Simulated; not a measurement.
## SnS2: what symmetry allows forces and stress to be

```xyz
6
Lattice="3.6216 0.0000 0.0000 -1.8108 3.1364 0.0000 0.0000 0.0000 12.5269" Properties=species:S:1:pos:R:3 pbc="T T T"
Sn    0.0000    2.0909    7.8329
Sn    1.8108    1.0455    1.5095
S     1.8108    1.0455    9.3417
S     0.0000    2.0909    3.0858
S     0.0000    0.0000    0.0698
S     0.0000    0.0000    6.3457
```

Theory: DFT PBE, scalar-relativistic, plane waves, PAW.

Cutoff 420 eV; k points 9×9×4 on the computed 6-atom cell (Γ-centred); Gaussian smearing, width 0.02 eV; no spin polarisation.

This distorted cell has space group P3m1, with 6 operations.

Task: Without a calculation: in which directions can each atom feel a force?

Result: A force must be left unchanged by every operation that keeps its atom in place, so it lies in the space that those operations leave fixed. Atoms that the group maps onto each other feel forces of one size.
| atom | site symmetry | operations at the site | equivalent to atom | allowed force (Cartesian) |
| --- | --- | --- | --- | --- |
| Sn1 | 3m. | 6 | 1 | along (0.00, 0.00, 1.00) |
| Sn2 | 3m. | 6 | 2 | along (0.00, 0.00, 1.00) |
| S3 | 3m. | 6 | 3 | along (0.00, 0.00, 1.00) |
| S4 | 3m. | 6 | 4 | along (0.00, 0.00, 1.00) |
| S5 | 3m. | 6 | 5 | along (0.00, 0.00, 1.00) |
| S6 | 3m. | 6 | 6 | along (0.00, 0.00, 1.00) |

That leaves 6 independent force components of 18, tied by 1 condition that the forces sum to zero, so 5 remain. A relaxation in this cell that keeps the symmetry moves the atoms in these directions alone.

Task: And the stress tensor?

Result: It must be invariant under the point group, which leaves 2 independent components: yz, xz, xy vanish; xx = yy.

Task: Do the computed values obey this?

Result: Yes. Forces (eV/Å):
```
Sn1  0.000  0.000  0.164
Sn2  0.000  0.000  1.283
S3   0.000  0.000 -0.046
S4   0.000  0.000 -0.687
S5   0.000  0.000 -0.588
S6   0.000  0.000 -0.126
```

Stress (GPa, compression positive, xx yy zz yz xz xy): 3.75 3.75 0.82 0.00 0.00 0.00. The program imposes the same operations on density, forces and stress, so this confirms the analysis and is no independent test of the calculation.

 The cell holds layers, and where no dispersion correction was added their binding is poorly described.

This form isn't the usual stable structure of the compound.

The PBE single point behind this (6 atoms in its input) needed 31 s of wall time on one thread (processor not recorded). The program was a development build.
